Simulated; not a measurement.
**Run on MnAu (Pm-3m) — Mn2 tilted by 45° from z and held**

Theory: DFT, PBE, all-electron LAPW, scalar-relativistic.

Command: `dft run input.yaml --threads 2 --pin off --max-ram 6144MiB --backend cpu --events-out ev --progress --plain --runs-dir out`

```yaml
crystal:
  lattice:
    - [3.20775807, 3.20775807, 0.0]
    - [3.20775807, 0.0, 3.20775807]
    - [3.20775807, 0.0, -3.20775807]
  atoms:
    - { symbol: Mn, position: [0.5, 0.25, 0.75], spin: 3.9, spin_axis: [0.0, 0.0, 1.0] }
    - { symbol: Mn, position: [0.5, 0.75, 0.25], spin: 3.9, spin_axis: [0.70710678, 0.0, 0.70710678] }
    - { symbol: Au, position: [0.0, 0.0, 0.0] }
    - { symbol: Au, position: [0.0, 0.5, 0.5] }
magnetization:
  noncollinear: true
  spin_locking: { lock_directions: true }
kpoints:
  mp_grid: { grid: [8, 8, 8] }
scf:
  occupations: { method: fermi_dirac, width: 0.03 }
  max_iter: 150
  lower_state_search: "off"
hamiltonian:
  xc: pbe
  pseudopotentials: { kind: all_electron, lapw: { basis_error: 0.001 } }
output:
  eigenvalues: false
```

The program prints:

```
settings of this run that can trade accuracy for cost: output.eigenvalues: false. Do not mix this run's numbers with those of runs without the same settings; the input reference describes each key
LAPW: plane waves up to 8.131 Å⁻¹, error target 1.0e-3 eV per atom; small_component_spin mean_spin; Mn in spheres of 1.345 Å, 15 of its electrons in bands, Dirac shells []; Au in spheres of 1.433 Å, 43 of its electrons in bands, Dirac shells [] (how accurate: hamiltonian.pseudopotentials.lapw.basis_error, Limitations)
Engine: dft
Pseudopotentials: kind: all_electron
Pseudopotential: Mn, LAPW, valence charge 15, lapw/all_electron/scalar/gaussian/Mn, Koelling and Harmon's equation, gaussian nucleus
Pseudopotential: Au, LAPW, valence charge 43, lapw/all_electron/scalar/gaussian/Au, Koelling and Harmon's equation, gaussian nucleus
Functional definition: PBE
  parameter kappa = 0.804
  parameter beta = 0.06672455060314922
  exchange = pbe_x(kappa = kappa, mu = beta*pi^2/3)
  correlation = pbe_c(beta = beta)
Crystal: 4 atoms, lattice volume = 66.014 Å³
Basis set: ecut = 251.90268030944299 eV, 609 PW (Γ), exchange–correlation at level 2
Bands: 140, of which v1, the nominal top of the filled ones, is band 116 counted from 1 (115 counted from 0)
Symmetry: 96 space group operations + 96 with time reversal
Moments: of one size on atoms that these operations exchange, one fixing the others by the rotation that the starting moments gave each, and all in one plane where the starting moments lie in one or along one axis (crystal.symmetry.detect: false holds none)
k-points: 29 of 512
Non-local potential: Mn, projectors of the file, none
Non-local potential: Au, projectors of the file, none
Initial density: superposition of atomic densities (chi_scale 0.1, normalization cell, long waves kept (reshape's long-wave potential 0.00 eV rms))
Starting moments: Σ|m| = 7.8 μB on 2 of 4 sites
Initial wavefunctions: plane waves of lowest kinetic energy (no species holds an atomic orbital)
Functional: x = pbe(κ = 0.804, μ = 0.2195149727645171), c = pbe(β = 0.06672455060314922)
iter 1 solved again at ethr=5.49e-3 eV; its pass at ethr=1.00e-1 eV (dr2=6.37e0 eV) is discarded
SCF iter   1: F=-1097486.079941 eV  HF=-1097509.060306 eV  |F-HF|=2.30e1  |Δ(HF+E_count)|=         —  Δρ=7.25e-2  dr2=6.37e0  dr2_m=3.80e-2  ethr=5.49e-3  |M|=6.86e0 ∫|m|=7.54e0 μB  β_m=0.30  ⟨swp⟩=2.0  Hψ=25847  notcnv=0
preconditioner: auto → Kerker (q_TF=auto, 2.997 Å⁻¹)  [metal: Δε(μ)=0.012 eV  Ē_g=8.100 eV  σ=0.030 eV  W_gap=0.10  n_scr=26 (ndim 8)  ℏωp=27.4 eV  f_vac=0.000  D(μ)=6.11/eV (n_scr^D=64)]
spin=Noncollinear: Kerker preconditioning applied to the charge; magnetization (m_x, m_y, m_z) channels mix plain (no charge-response kernel on spin).
[...]
the basis was enlarged: its passes take 4.6 MiB over the memory plan, 2 of 2 planned eigensolver slots
[...]
Constraint outer step 1 at iter 13: max|Δm| = 1.16e-2 μB  λ_eff = 1.000 eV/μB²  [c0 t0: gradient δμ = -2.319e-2 eV/μB]
[...]
SCF iter  16: F=-1097506.079128 eV  HF=-1097506.078737 eV  |F-HF|=3.92e-4  |Δ(HF+E_count)|=   5.79e-3  Δρ=1.32e-3  dr2=7.93e-8  dr2_m=3.51e-4  ethr=7.57e-11  |M|=7.73e0 ∫|m|=8.60e0 μB  β_m=0.40  ⟨swp⟩=4.1  Hψ=14777  notcnv=0
SCF iter  17: F=-1097506.078040 eV  HF=-1097506.078039 eV  |F-HF|=6.74e-7  |Δ(HF+E_count)|=   6.97e-4  Δρ=5.98e-5  dr2=3.92e-8  dr2_m=7.79e-7  ethr=6.84e-11  |M|=7.71e0 ∫|m|=8.60e0 μB  β_m=0.34  ⟨swp⟩=3.8  Hψ=13443  notcnv=0
SCF iter  18: F=-1097506.078023 eV  HF=-1097506.078024 eV  |F-HF|=1.08e-7  |Δ(HF+E_count)|=   1.55e-5  Δρ=4.87e-6  dr2=2.81e-8  dr2_m=4.74e-9  ethr=3.38e-11  |M|=7.71e0 ∫|m|=8.60e0 μB  β_m=0.31  ⟨swp⟩=3.0  Hψ=12239  notcnv=0
SCF iter  19: F=-1097506.078023 eV  HF=-1097506.078023 eV  |F-HF|=2.07e-8  |Δ(HF+E_count)|=   6.31e-7  Δρ=3.67e-6  dr2=2.00e-10  dr2_m=3.00e-9  ethr=2.78e-11 (applied; sched 2.42e-11)  |M|=7.71e0 ∫|m|=8.60e0 μB  β_m=0.65  ⟨swp⟩=2.0  Hψ=11844  notcnv=0
SCF iter  20: F=-1097506.078022 eV  HF=-1097506.078022 eV  |F-HF|=1.63e-9  |Δ(HF+E_count)|=   7.75e-7  Δρ=4.90e-7  dr2=1.80e-11  dr2_m=4.56e-11  ethr=2.82e-11 (applied; sched 1.00e-12)  |M|=7.71e0 ∫|m|=8.60e0 μB  ⟨swp⟩=2.2  Hψ=11860  notcnv=0
SCF 1 converged in 20 iterations: F = -1097506.078022 eV  dr2 = 1.80e-11
SCF converged after 20 iterations
Stability not checked: this state was not tested for a lower state beside it, because a magnetisation constraint still acts at the end of the SCF (magnetization_constraint; see scf.lower_state_search)
Magnetization: |M| = 7.7108 μB,  M = (+2.9508, +0.0000, +7.1238) μB
Absolute magnetization: 8.6007 μB (∫|m|)
  site 0: m = (+0.0000, -0.0000, +3.9507) μB, |m| = 3.9507 μB  (R = 1.15 Å)
  site 1: m = (+2.7935, +0.0000, +2.7936) μB, |m| = 3.9507 μB  (R = 1.15 Å)
  site 2: m = (+0.0395, +0.0000, +0.0954) μB, |m| = 0.1032 μB  (R = 1.15 Å)
  site 3: m = (+0.0395, -0.0000, +0.0954) μB, |m| = 0.1032 μB  (R = 1.15 Å)
--- Magnetisation constraints (ε_frz = 1.0e-4 eV) ---
  site  kind           target                            achieved (μB)             |Δ|max (μB)  g (eV/μB)                     λ_eff  esc  ok   flags
  0     per_site_axis  ê (+0.000, +0.000, +1.000) ≥0.00  (+0.000, -0.000, +3.951)  4.73e-5      (-2.3e-2, -1.4e-45, +0.0e0)   1.000  0    yes
  1     per_site_axis  ê (+0.707, +0.000, +0.707) ≥0.00  (+2.794, +0.000, +2.794)  3.34e-5      (+1.6e-2, +1.4e-45, -1.6e-2)  1.000  0    yes
Free energy (F): -1097506.078022 eV
Harris-Foulkes:  -1097506.078022 eV  (|F-HF|=1.63e-9)
Internal energy: -1097506.070260 eV  (E = F + TS)
E sigma→0 (E₀):  -1097506.074141 eV
Entropy (-TS):   -0.007762 eV (-1.941 meV/atom)
Fermi energy:    19.884612 eV
--- Per-component energies (eV) ---
  E_band       = -8518.557589
  E_kinetic    = 1242900.604768
  E_xc         = -22679.469196
  E_constr_dc  = -0.000003  (∫m·b dr)
  E_electrostatic = -2317727.205832  (all electrons and nuclei)
  E_smearing   = -0.007762  (= −TS)
  E_closure    = 0.000000  (closes the sum)
  E_penalty    = -0.000003  (constraint; not in F)
  E_atoms      = -1097480.799201  (free atoms, spherical and without spin; not in F)
  Σ components = -1097506.078022   (vs F -1097506.078022, Δ=0.00e0)
  Basis errors (estimates in eV, not in F): energy 2.9e-4 per atom: plane waves 2.4e-4 (1.2e-4 summed), levels above the bands 2.6e-104, relativity 3.5e-8, radial functions 5.4e-5, core shells 1.7e-8; eigenvalues (radial functions only) 1.3e-6; not estimated: angular momenta, meshes, grids; target (lapw.basis_error) 1.0e-3; muffin-tin radii Mn 1.345 Å, Au 1.433 Å
settings of this run that can trade accuracy for cost: output.eigenvalues: false. Do not mix this run's numbers with those of runs without the same settings; the input reference describes each key
```

Site moments (μB): Mn1 (0.00, 0.00, 3.95); Mn2 (2.79, 0.00, 2.79); Au3 (0.04, 0.00, 0.10); Au4 (0.04, 0.00, 0.10). Cell moment 7.71 μB.

The runs typed with the search for lower states off end where their start leads. Spin–orbit coupling is left out although heavy atoms are present. These are results for the start and cell typed. The real compound can order otherwise, in a larger cell, or not at all, since semilocal functionals at zero temperature often overstate magnetism.

It took 5 min on 2 threads of Intel(R) Xeon(R) Platinum 8488C (Sapphire Rapids), on a shared host, peak memory 1.6 GiB.
